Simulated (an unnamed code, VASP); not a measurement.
# Cross-check of B26P27W (W_B) between VASP and the unnamed code, part 2 of 2

Wanted: the spread between two codes on one cell, functional and k mesh. The structure shown is the start of the unnamed-code relaxation below; VASP solves that cell, so the two are compared at the walk's first step.

VASP 6.6.1 and the unnamed code.

So far: The structure; the unnamed code: relaxation, r2SCAN.

## (3) VASP: single point, r2SCAN, start cell

Level of this step: r2SCAN, spin-polarised from a ferromagnetic start; plane waves and PAW (B, P, W) (VASP).

The same cell, functional and mesh now go to VASP, with its own data sets.

Lines of VASP's logs that name or quote its potential files are left out.

The input, INCAR:

```
SYSTEM = B26P27W
PREC = Accurate
ENCUT = 580
EDIFF = 1E-06
NELM = 200
ISMEAR = 0
SIGMA = 0.01
LREAL = Auto
ALGO = Normal
METAGGA = R2SCAN
LASPH = .TRUE.
NELECT = 220
NBANDS = 152
ISPIN = 2
MAGMOM = 0 0.01 0.03 0.01 0.03 0.04 0 0 0.01 0.01 0 0 0.03 0 0.03 0.01 0.01 0.03 0.03 0 0.03 0.04 0.03 0.01 0.03 0.04 0.02 0.02 0.01 0 0.01 0 0 0.02 0 0.02 0.05 0 0.01 0 0 0.02 0.02 0.01 0.01 0.01 0 0 0 0.01 0.01 0.01 0 1.03
LMAXMIX = 4
LORBIT = 11
LWAVE = .FALSE.
LCHARG = .FALSE.
ISIF = 2
ISYM = 0
NUPDOWN = 4
GGA_COMPAT = .FALSE.
LMIXTAU = .TRUE.
KPAR = 4
```

The input, POSCAR:

```
B26P27W
1.0
    0.0000000000      6.8045562257      6.8045562257
    6.8045562257      0.0000000000      6.8045562257
    6.8045562257      6.8045562257      0.0000000000
B P W
26 27 1
Direct
    0.0058743728      0.9976246063      0.0002155174
    0.9976872849      0.0029700688      0.3285545634
    0.9992583646      0.0057513670      0.6621849171
    0.0019071780      0.3381536464      0.9951377432
    0.0058057423      0.3326770218      0.3289423183
    0.0005540405      0.3373868808      0.6607131826
    0.0041473682      0.6608353066      0.0016697636
    0.9978501904      0.6634749351      0.3395338981
    0.0032101285      0.6691695019      0.6605617399
    0.3381611414      0.0016000309      0.9987181383
    0.3323808232      0.9998556849      0.3390034447
    0.3329522051      0.0030957199      0.6698138495
    0.3274763888      0.3344102723      0.0042748563
    0.3297087900      0.3340179616      0.3390497372
    0.3360649724      0.3273544852      0.6699505227
    0.3372546899      0.6685174388      0.0001579089
    0.3371301410      0.6607547724      0.3354841850
    0.3276564887      0.6712505340      0.6674939334
    0.6689130561      0.9997381901      0.0038507287
    0.6706372684      0.0030726471      0.3284005490
    0.6712778686      0.0018678661      0.6613958134
    0.6698848314      0.3374092187      0.9958937807
    0.6623535541      0.3304584348      0.3361239035
    0.6671931790      0.6684557154      0.0037327195
    0.6697358136      0.6641755686      0.3286738952
    0.6695981117      0.6604150000      0.6689610386
    0.2507807921      0.2477998482      0.2458344004
    0.2458892901      0.2550835708      0.5805252200
    0.2536019165      0.2453129116      0.9202475947
    0.2438077437      0.5853754996      0.2508775655
    0.2447723180      0.5816652650      0.5870121236
    0.2539376475      0.5803786271      0.9123492839
    0.2483048040      0.9140222806      0.2563357465
    0.2441353918      0.9165514683      0.5872472601
    0.2494112685      0.9215046201      0.9112852910
    0.5833692703      0.2526335213      0.2440019518
    0.5825351233      0.2489667135      0.5892795749
    0.5799838181      0.2539516822      0.9126929507
    0.5787684559      0.5873769527      0.2531475151
    0.5846988941      0.5798534642      0.5800440718
    0.5831985758      0.5775068013      0.9207099320
    0.5845148997      0.9188602890      0.2528998869
    0.5803407113      0.9198375019      0.5874255230
    0.5864100270      0.9105009635      0.9191438490
    0.9218290351      0.2514455672      0.2480040496
    0.9204053567      0.2492790042      0.5776445766
    0.9151634278      0.2552422145      0.9118593181
    0.9132286947      0.5840219212      0.2470203705
    0.9108203084      0.5870303467      0.5857929405
    0.9168370123      0.5855857264      0.9106617382
    0.9185445447      0.9106160335      0.2536911949
    0.9145020327      0.9147361405      0.5810683855
    0.9158224715      0.9111614769      0.9186545445
    0.6661822387      0.3337166194      0.6615400550
```

The input, KPOINTS:

```
Points of the shifted mesh
8
Reciprocal
 0.2500000000  0.2500000000  0.2500000000 1
 0.2500000000  0.2500000000  0.7500000000 1
 0.2500000000  0.7500000000  0.2500000000 1
 0.2500000000  0.7500000000  0.7500000000 1
 0.7500000000  0.2500000000  0.2500000000 1
 0.7500000000  0.2500000000  0.7500000000 1
 0.7500000000  0.7500000000  0.2500000000 1
 0.7500000000  0.7500000000  0.7500000000 1
```

Potentials, in the order of the species: B, P and W (PBE family, release 64).

On the command line:

```bash
> mpirun -np 8 vasp_std
```

Numbers of over 12 decimals in the logs are rounded to 6 here.

Log:

```text
[banner, memory and clock lines left out]
running    8 mpi-ranks, on    1 nodes
[...]
|                                                                             |
|           W    W    AA    RRRRR   N    N  II  N    N   GGGG   !!!           |
|           W    W   A  A   R    R  NN   N  II  NN   N  G    G  !!!           |
|           W    W  A    A  R    R  N N  N  II  N N  N  G       !!!           |
|           W WW W  AAAAAA  RRRRR   N  N N  II  N  N N  G  GGG   !            |
|           WW  WW  A    A  R   R   N   NN  II  N   NN  G    G                |
|           W    W  A    A  R    R  N    N  II  N    N   GGGG   !!!           |
|                                                                             |
|     For optimal performance we recommend to set                             |
|       NCORE = 2 up to number-of-cores-per-socket                            |
|     NCORE specifies how many cores store one orbital (NPAR=cpu/NCORE).      |
|     This setting can greatly improve the performance of VASP for DFT.       |
[...]
DAV:   5    -0.537227492238E+03   -0.56543E-01   -0.56325E-01  6160   0.168E+00BRMIX: very serious problems
 the old and the new charge density differ
 old charge density:   219.00000 new  220.00000
BRMIX: very serious problems
 the old and the new charge density differ
 old charge density:   219.00000 new  220.00000
BRMIX: very serious problems
 the old and the new charge density differ
 old charge density:   219.00000 new  220.00000
BRMIX: very serious problems
 the old and the new charge density differ
 old charge density:   219.00000 new  220.00000
    0.529E+01
DAV:   6    -0.508277195856E+03    0.28950E+02   -0.30301E+01  6016   0.128E+01    0.376E+01
DAV:   7    -0.479109928980E+03    0.29167E+02   -0.94292E+00  6032   0.856E+00    0.102E+01
DAV:   8    -0.486150055051E+03   -0.70401E+01   -0.59014E+00  5592   0.674E+00    0.668E+00
DAV:   9    -0.486600189488E+03   -0.45013E+00   -0.58036E-01  6256   0.185E+00    0.295E+00
[...]
DAV:  17    -0.486778100635E+03   -0.35978E-05   -0.39268E-06  5280   0.498E-03    0.796E-03
DAV:  18    -0.486778098941E+03    0.16937E-05   -0.81200E-07  3152   0.309E-03    0.415E-03
DAV:  19    -0.486778099369E+03   -0.42793E-06   -0.85471E-07  3064   0.266E-03
   1 F= -.48677810E+03 E0= -.48677809E+03  d E =-.948327E-05  mag=     4.0000
```

From OUTCAR (step 3):

```text
  FREE ENERGIE OF THE ION-ELECTRON SYSTEM (eV)
  ---------------------------------------------------
  free  energy   TOTEN  =      -486.7780993694 eV

  energy  without entropy=     -486.7780898861  energy(sigma->0) =     -486.77809463

 magnetization (x)
# of ion       s       p       d       tot
------------------------------------------
    1        0.004   0.004   0.000   0.008
    2        0.004   0.002   0.000   0.006
    3        0.015   0.036   0.000   0.051
    4        0.005   0.001   0.000   0.006
    5        0.017   0.039   0.000   0.057
    6        0.019   0.039   0.000   0.058
    7        0.004  -0.000   0.000   0.003
    8        0.003   0.004   0.000   0.006
    9        0.004   0.000   0.000   0.005
   10        0.003   0.002   0.000   0.005
   11        0.004   0.001   0.000   0.005
   12        0.003  -0.000   0.000   0.002
   13        0.015   0.046   0.000   0.060
[...]
--------------------------------------------------
tot          0.374   0.818   1.080   2.272

[... 1 further part left out ...]
```

The run ends at a pressure of 13.17 GPa, with forces up to 17 eV/Å.

## (4) Differences

Known differences besides the potentials themselves: VASP starts from the moments at which the unnamed code ended; VASP keeps PBE cores, the unnamed code makes them for the functional; fixed occupations in the unnamed code, narrow Gaussian smearing in VASP; the cutoff is 500 eV in the unnamed code and 580 eV in VASP (PREC = Accurate, projectors in real space). Total energies have different zeros and are not compared.

Forces on 7 of the 54 atoms, those with the largest forces and the largest differences (eV/Å; atoms numbered as in POSCAR):

| atom | unnamed code x, y, z | VASP x, y, z |
| --- | --- | --- |
| B14 | -1.168, -0.923, 0.542 | -1.170, -0.922, 0.535 |
| P27 | 1.164, 1.154, 0.211 | 1.171, 1.141, 0.213 |
| P37 | -9.520, -9.516, -9.482 | -9.904, -9.902, -9.890 |
| P38 | 6.548, 6.846, -6.373 | 6.841, 7.131, -6.636 |
| P40 | 8.301, -7.706, 7.646 | 8.629, -8.018, 7.983 |
| P46 | -5.410, 5.868, 6.192 | -5.659, 6.144, 6.467 |
| W54 | 0.563, 4.646, 2.667 | 0.574, 4.786, 2.730 |

The forces differ by 88 meV/Å r.m.s., which is 3.9 % of the r.m.s. force of 2.287 eV/Å (both taken over all components). Moments aren't recorded for both runs of this pair, so they may hold unlike magnetic states. The cell carries a charge of -1 e against a uniform background, so its pressure also hangs on how the neutralising background is counted, and in a defect's cell a gap may be the spacing between its levels.

## (5) Results

```
r.m.s. force difference (single point, r2SCAN, start cell) : 3.9 % of the r.m.s. force
```

**Reading.** The r.m.s. force difference is 3.9 % of the r.m.s. force (single point, r2SCAN, start cell), beyond the 3 % picked in this series as the mark of a large difference. The data sets hold unlike numbers of valence electrons (228 in the unnamed code and 220 in VASP), so part of the differences may come from the potentials. What causes the difference of the single point, r2SCAN, start cell pair stays open here. Such differences can come from data sets, numerical settings and the points named under the comparisons, not from the functional's error against experiment.

[Lines on the potential files, build, host, timing and source positions are cut from VASP's logs without a mark.]

[Logs are printed without paths, hosts, clocks, repeated set-up lines and the standing remarks that a program may print on its own settings, such as how far it seeks lower states.]

[Hosts, paths, dates, database ids (printed as entryN), source tags and the programs' standing remarks are cut or masked in the printed files.]

[VASP runs that did not converge can be left out without a line of their own.]
